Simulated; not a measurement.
Is this Ni₃Sn structure stable?

It was relaxed at this level from a cell as deposited in COD.

Computed with an electronic-structure code, DFT PBE, scalar-relativistic, plane waves, PAW. Settings of the last relaxation (8-atom cell): 420 eV, 12×12×10 k points, Gaussian smearing of 0.10 eV, no spin polarisation.

```
Ni Sn
1.0
     5.31367    0.00000    0.00000
    -2.65684    4.60178    0.00000
     0.00000    0.00000    4.25685
Ni Sn
6 2
Direct
  0.84047 0.68095 0.25000
  0.15953 0.84047 0.75000
  0.31905 0.15953 0.25000
  0.15953 0.31905 0.75000
  0.84047 0.15953 0.25000
  0.68095 0.84047 0.75000
  0.33333 0.66667 0.25000
  0.66667 0.33333 0.75000
```

The zero of energy is the elements' standard structures at the same level; no fitted shifts are applied. The references include grey tin.

Q: These tests were run: energy against the elements; phonons on a 2×2×2 q mesh; elastic tensor. What do they show?

A:

```
                       test                         result
energy against the elements                  −0.17 eV/atom
  phonons on a 2×2×2 q mesh  no imaginary mode on the mesh
             elastic tensor        least eigenvalue 53 GPa
```

It fails none of these tests. Competing phases weren't compared here.

Trial moments died out on the coarse mesh, so the last step has no spin; another magnetic start might hold. The run for the phonons used a 12×12×10 k mesh and Fermi–Dirac smearing of 0.15 eV. The run for the elastic tensor used a 12×12×10 k mesh and Fermi–Dirac smearing of 0.15 eV.

Wall times, where recorded: PBE single point (8 atoms), 4.2 s; PBE cell relaxation (2 runs, 8 atoms), 16 to 37 s each; PBE elastic-constant run (8 atoms), 8.3 min; PBE phonon run, 44 min. They ran on 4 threads of AMD EPYC 9R45 (Zen 5). The times give a sense of scale, and aren't a controlled comparison. The hosts were shared, and the program was a development build.
